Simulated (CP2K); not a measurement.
BiO under changes of volume

One of the cells (21.630 Å³/atom); the others are scaled copies at fixed shape and fractional positions:

```
Bi O
1.0
     3.88352    0.00000    0.00000
     1.82374    3.42866    0.00000
     1.82374    1.09562    3.24889
Bi O
1 1
Direct
  0.00727 0.00727 0.00727
  0.26773 0.26773 0.26773
```

The cell comes from a database or a generator and needn't be the stable form of this composition.

```yaml
Program: CP2K 2026.2
Functional: PBEsol
Potentials_or_basis: POTENTIAL_UZH Bi GTH-PBE-q5, O GTH-PBE-q6; TZVP-MOLOPT-PBE-GTH basis
Density_cutoff: 8163 eV
k_mesh: 8 × 8 × 8
Occupations: fermi-dirac, width 0.05 eV
Spin: no spin polarisation
```

```tsv
volume (Å³/atom)	energy over the lowest point (meV/atom)	pressure (GPa)	largest force (eV/Å)
20.332	24.55	6.2	0.027
20.765	10.88	4.0	0.038
21.197	2.89	2.0	0.049
21.630	0.00	0.2	0.059
22.063	1.67	-1.4	0.069
22.495	?	?	?
22.928	16.85	-4.1	0.087
```

Task: What does the run at 22.495 Å³/atom give?

Result: Energy over the lowest point 7.43 meV/atom; pressure -2.8 GPa; largest force 0.078 eV/Å.

Worked out: A Birch-Murnaghan fit of order 3 (a polynomial in V^(-2/3)) to the other rows has its minimum at 21.68 Å³/atom with B0 = V·E''(V) = 84 GPa and B' = 4.5 at fixed shape and positions, which overstates the stiffness. It gives 7.42 meV/atom at 22.495 Å³/atom, against the run's 7.43, and -dE/dV = -2.8 GPa, against -2.8.

Energies are extrapolated to zero smearing.

Caveats: the potentials were made for another functional, which shifts forces and pressure; the basis of atomic orbitals isn't converged, which shifts pressures, moduli and gaps; an odd number of electrons without spin polarisation forces a metal; a magnetic or distorted state may lie lower.

Time and hardware: 7 timed runs behind this (PBEsol single point; inputs of 2 atoms) took 21 to 32 s of wall time each (median 26 s), on one thread of Arm Neoverse V2. Launch command: `OMP_NUM_THREADS=1 cp2k.psmp -i bio_eos.inp -o bio_eos.out`. The hosts were shared, so the times are rough.
